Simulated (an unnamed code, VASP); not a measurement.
TaN: VASP and the unnamed code over several settings

```
Ta N
1.0
     2.99562    0.00000    0.00000
    -1.49781    2.59429    0.00000
     0.00000    0.00000    2.93954
Ta N
1 1
Direct
  0.00000 0.00000 0.50000
  0.66667 0.33333 0.00000
```

Change from the starting cell: volume scaled by 1.06.

Single points on this cell with VASP 6.6.1 and the unnamed code. Each row is one pair of runs. Alike in all rows: spin: off; k mesh: 10 × 10 × 9; smearing: fermi-dirac, width 0.05 eV; VASP's potentials, cutoff: VASP PAW PBE potentials, release 64 (Ta_pv, N), 520 eV.

```tsv
level	unnamed code's potentials, cutoff	gap on the k mesh at the Fermi level (eV), VASP	gap on the k mesh at the Fermi level (eV), the unnamed code	pressure (GPa), VASP	pressure (GPa), the unnamed code	largest component of the traceless stress (GPa), VASP	largest component of the traceless stress (GPa), the unnamed code
PBE	unnamed-code PAW, 420 eV	none	none	-13.2	-13.7	0.62	0.71
r2SCAN	unnamed-code PAW, 500 eV	none	none	-17.5	-18.7	0.84	0.97
PBEsol	unnamed-code PAW, 420 eV	none	none	-21.9	-22.4	1.48	1.58
```

Pressure (GPa): the two programs differ by at most 1.27; largest component of the traceless stress (GPa): the two programs differ by at most 0.127.

A gap of «none» marks a metal or a gap that the smearing closes.

Caveats: the PAW data sets were made with another functional, which shifts forces and pressure a little (VASP); the pressure holds a Pulay correction of +0.4 GPa for the finite cutoff (unnamed code); the PAW data sets come from PBE, with cores solved anew for the run's functional, which leaves a small shift of forces and pressure (unnamed code).

Wall times: r2SCAN single point in the unnamed code, 2.2 s on 2 threads. Between them, the runs used 1 to 2 threads of various AMD EPYC, Arm Neoverse and Intel Xeon processors. Each time covers all that its run computed. The hosts were shared with other jobs. The unnamed code was a development build.
